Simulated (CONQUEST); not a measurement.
The system is CdTe.

```xyz
4
Lattice="4.5326 0.0000 0.0000 0.0000 4.5326 0.0000 0.0000 0.0000 6.4100" Properties=species:S:1:pos:R:3 pbc="T T T"
Te    2.2350    0.0044    4.7565
Te    4.5013    2.2707    1.5515
Cd    2.2470    2.2735    3.2266
Cd    4.5133    0.0072    0.0216
```

The cell isn't the ideal one: atoms moved at random, drawn with an rms of 0.05 Å.

Base run:

| Item | Value |
| --- | --- |
| Program | CONQUEST 1.3 |
| Functional | PBE |
| Potentials or basis | PseudoDojo NC PBE, SZP, grid cutoff 120 Ha |
| k mesh | 6 × 6 × 4 |
| Occupations | fermi-dirac, width 0.05 eV |
| Spin | no spin polarisation |

Its results: band gap on the k mesh 1.14 eV; pressure 6.4 GPa; largest force 0.505 eV/Å.

Problem. After a change of settings the same cell gave: band gap on the k mesh 0.98 eV; pressure 5.4 GPa; largest force 0.422 eV/Å. Which change was it?
A. potentials or basis from PseudoDojo NC PBE, SZP, grid cutoff 120 Ha to PseudoDojo NC PBE, DZP, multi-site functions of range 3 bohr, grid cutoff 120 Ha
B. potentials or basis from PseudoDojo NC PBE, SZP, grid cutoff 120 Ha to PseudoDojo NC PBE, DZP, multi-site functions of range 10 bohr, grid cutoff 120 Ha
C. potentials or basis from PseudoDojo NC PBE, SZP, grid cutoff 120 Ha to PseudoDojo NC PBE, DZP, multi-site functions of range 5 bohr, grid cutoff 120 Ha
D. potentials or basis from PseudoDojo NC PBE, SZP, grid cutoff 120 Ha to PseudoDojo NC PBE, DZP, multi-site functions of range 6.5 bohr, grid cutoff 120 Ha

Solution. B.

Caveats: spin-orbit coupling is left out, which moves the levels of the heavy elements; the basis of atomic orbitals isn't converged, which shifts pressures, moduli and gaps; the atomic basis is small (some runs); multi-site functions contract the basis, which raises the energy a little and makes forces and stress less exact (some runs).

Cost: 13 timed runs behind this (PBE single point) took 16 s to 1.8 min of wall time each (median 57 s), on one thread of various Intel Xeon processors. Launch command: `Conquest`. The hosts were shared with other jobs, which can slow a run.
